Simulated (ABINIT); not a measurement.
# BP in ABINIT: convergence with pawecutdg

Crystal: BP.

```xyz
2
Lattice="0.0000 2.2690 2.2690 2.2690 0.0000 2.2690 2.2690 2.2690 0.0000" Properties=species:S:1:pos:R:3 pbc="T T T"
P     3.4011    3.3991    3.4266
B     0.0149   -0.0276   -0.0015
```

The cell isn't the ideal one: atoms moved at random, drawn with an rms of 0.05 Å.

| Item | Value |
| --- | --- |
| Program | ABINIT 10.8.3 (patched build) |
| Task | single point |
| Functional | PBEsol |
| Potentials or basis | JTH PAW PBE v2.0 |
| Cutoff | 544 eV |
| k mesh | 10 × 10 × 10 |
| Occupations | methfessel-paxton, width 0.1 eV |
| Spin | no spin polarisation |

These are the settings of the first run; the series varies pawecutdg, with any setting tied to it.

Hardware: 1 thread of Arm Neoverse V1, with other jobs on the host.

| pawecutdg | energy less the tightest run (meV/atom) | SCF cycles | CPU time (s) | peak memory (GiB) |
| --- | --- | --- | --- | --- |
| 20 Ha | 0.08 | 9 | 74 | 0.16 |
| 24 | 0.04 | 10 | 81 | 0.16 |
| 30 | 0.03 | 10 | 81 | 0.16 |
| 36 | 0.01 | 10 | 81 | 0.17 |
| 44 | 0.01 | 10 | 82 | 0.17 |
| 54 | 0.00 | 10 | 82 | 0.17 |
| 66 | 0.00 | 10 | 82 | 0.18 |

Against the tightest run, the energy stays within 1 meV/atom from 20 Ha on. The tightest run that finished is the yardstick and may itself not be fully converged.
